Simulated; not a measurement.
**Varying the input for CoB2W2**

All trials start from this input:

```yaml
crystal:
  lattice:
    - [-1.5885, 2.282, 3.5375]
    - [1.5885, -2.282, 3.5375]
    - [1.5885, 2.282, -3.5375]
  atoms:
    - { symbol: Co, position: [0.0, 0.0, 0.0] }
    - { symbol: B, position: [0.7, 0.5, 0.2] }
    - { symbol: B, position: [0.3, 0.5, 0.8] }
    - { symbol: W, position: [0.295, 0.795, 0.5] }
    - { symbol: W, position: [0.705, 0.205, 0.5] }
basis:
  ecutwfc: 420
kpoints:
  mp_grid: { grid: [6, 6, 6] }
hamiltonian:
  xc: pbe
scf:
  occupations: { method: gaussian, width: 0.1 }
output:
  forces: true
  stress: true
  eigenvalues: true
```

Command:

```bash
dft run input.yaml --threads 1 --pin off --max-ram 1331MiB --backend cpu --events-out ev --progress --plain --runs-dir out
```

The run converges in 6 SCF iterations on 46 irreducible k-points: pressure 2.36 GPa, largest force 0.633 eV/Å, no gap.

The inputs are trials, many of them unsound on purpose. Their numbers show the effect of the settings and aren't properties of the material. Each trial's input is given as a difference from the reference's; energies are extrapolated to zero smearing where there is one, and pressure is positive in compression. Charged cells sit in a uniform background, and their pressures hang on that convention.

**Question.** Trial 1:

```diff
 hamiltonian:
-  xc: pbe
+  xc: blyp
```

How does this run end?

**Answer.** The run converges in 8 SCF iterations on 46 irreducible k-points: pressure 13.31 GPa, largest force 0.609 eV/Å, no gap. Forces of BLYP on these PAW sets can be off by 10 %.

**Question.** Trial 2:

```diff
 scf:
+  max_iter: 60
```

What does the program give?

**Answer.** The run converges in 6 SCF iterations on 46 irreducible k-points: the reference's energy to 0.01 meV per atom, pressure 2.36 GPa, largest force 0.633 eV/Å, no gap.

**Question.** Trial 3:

```diff
+total_charge: -0.5
 kpoints:
-  mp_grid: { grid: [6, 6, 6] }
+  mp_grid: { grid: [2, 2, 2] }
 scf:
+  mixing: { algorithm: msr1, preconditioner: local_kerker }
+  initial_density: { chi_scale: 0, normalization: atom }
+  max_iter: 68
```

What happens?

**Answer.** The run converges in 11 SCF iterations on 5 irreducible k-points: pressure -5.15 GPa (with the neutralising background of the charged cell), largest force 1.205 eV/Å, no gap.

Wall times with 5 atoms in the input: PBE single point (3 runs), 3.8 to 13 s each; BLYP single point, 11 s. They ran on one thread (processor not recorded). Each time covers all that its run computed. The program was a development build.
